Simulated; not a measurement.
## What moves the field gradients of MgBr2 with hydrogen replacing Br?

Cell of run 1: a supercell of MgBr2 (CdI2 type, P-3m1) built from a COD entry (the entry's cell lengths or inner coordinates differ somewhat from later room-temperature determinations), with all atoms left at the host's positions.

Space group P3m1 (No. 156); a = 7.6200, c = 12.5200 Å, γ = 120.00°.

| site | Wyckoff | site symmetry | x | y | z |
| --- | --- | --- | --- | --- | --- |
| Mg1 | 3d | .m. | 0.8333 | 0.6667 | 0.0000 |
| Mg2 | 3d | .m. | 0.8333 | 0.6667 | 0.5000 |
| Mg5 | 1b | 3m. | 0.3333 | 0.6667 | 0.0000 |
| Mg6 | 1b | 3m. | 0.3333 | 0.6667 | 0.5000 |
| H | 1a | 3m. | 0.0000 | 0.0000 | 0.1250 |
| Br10 | 1a | 3m. | 0.0000 | 0.0000 | 0.6250 |
| Br11 | 3d | .m. | 0.0000 | 0.5000 | 0.1250 |
| Br12 | 3d | .m. | 0.0000 | 0.5000 | 0.6250 |
| Br17 | 3d | .m. | 0.1667 | 0.8333 | 0.3750 |
| Br18 | 3d | .m. | 0.1667 | 0.8333 | 0.8750 |
| Br23 | 1c | 3m. | 0.6667 | 0.3333 | 0.3750 |
| Br24 | 1c | 3m. | 0.6667 | 0.3333 | 0.8750 |

One atom of each set is listed.

Relaxed positions (PBE, cell held):

Mg1 (0.8437, 0.6874, 0.0056)
Mg2 (0.8333, 0.6666, 0.5012)
Mg5 (0.3333, 0.6667, 0.0034)
Mg6 (0.3333, 0.6667, 0.5000)
H (0.0000, 0.0000, 0.0611)
Br10 (0.0000, 0.0000, 0.6219)
Br11 (0.0018, 0.5009, 0.1251)
Br12 (0.0006, 0.5003, 0.6215)
Br17 (0.1658, 0.8342, 0.3792)
Br18 (0.1680, 0.8320, 0.8813)
Br23 (0.6667, 0.3333, 0.3803)
Br24 (0.6667, 0.3333, 0.8917)

All runs are DFT with the program (plane waves and PAW, scalar-relativistic unless spin–orbit coupling is named, Γ-centred meshes, Fermi–Dirac smearing where given) in this cell.

Run 1: PBE, atoms at the host's positions; 420 eV, 3×3×2 k-points, smearing 0.01 eV.
Run 2: PBE, atoms relaxed; 420 eV, 3×3×2 k-points, smearing 0.01 eV.
Run 3: r2SCAN, at the relaxed atoms; 500 eV, 3×3×2 k-points, smearing 0.01 eV.

```json
{"run": "1", "H V_zz (η)": "-0.040 (0.00)", "Br11 V_zz (η)": "2.20 (0.51)", "Br23 V_zz (η)": "-0.55 (0.00)", "Br24 V_zz (η)": "-0.93 (0.00)"}
{"run": "2", "H V_zz (η)": "-0.21 (0.00)", "Br11 V_zz (η)": "7.61 (0.78)", "Br23 V_zz (η)": "-2.81 (0.00)", "Br24 V_zz (η)": "-6.30 (0.00)"}
{"run": "3", "H V_zz (η)": "?", "Br11 V_zz (η)": "?", "Br23 V_zz (η)": "?", "Br24 V_zz (η)": "?"}
```

V_zz in 10²¹ V/m²; 4 of the 12 sets of like atoms are followed.

Q: Estimate the row of run 3.

A: H: -0.22 (0.00); Br11: 7.72 (0.75); Br23: -2.67 (0.00); Br24: -6.00 (0.00). It lies nearest to run 2, from whose tensors on these sites it differs by 0.31 at most (largest principal value of the difference, on Br24). Taken one at a time, the positions of the atoms (as given or relaxed) move the tensors on these sites by up to 5.41 (largest principal value of the change, on Br11), the functional (r2SCAN with its higher cutoff) by 0.31 (Br24).

The defect repeats with the cell of 24 atoms, so it feels its images: sites between two images don't show the values beside a lone defect, and zeros or small values of η there can come from the images' arrangement. Br carries a gradient in the pure host already, so the values there aren't the defect's effect alone. The relaxation keeps the site symmetry 3m of the start, so the impurity can move only along its axis; a start off the site could end lower. In run 1 the atoms aren't at the calculated equilibrium (largest force 1.4 eV/Å).

Cost: 3 timed runs behind this (inputs of 24 atoms) needed 49 s to 3.2 min of wall time each, on one thread of Arm Neoverse V2. Launch command: `dft run input.yaml --threads 1 --pin off --max-ram 3072MiB --backend cpu --events-out ev --progress --plain --runs-dir out`. The machines were shared, and the program was a development build.
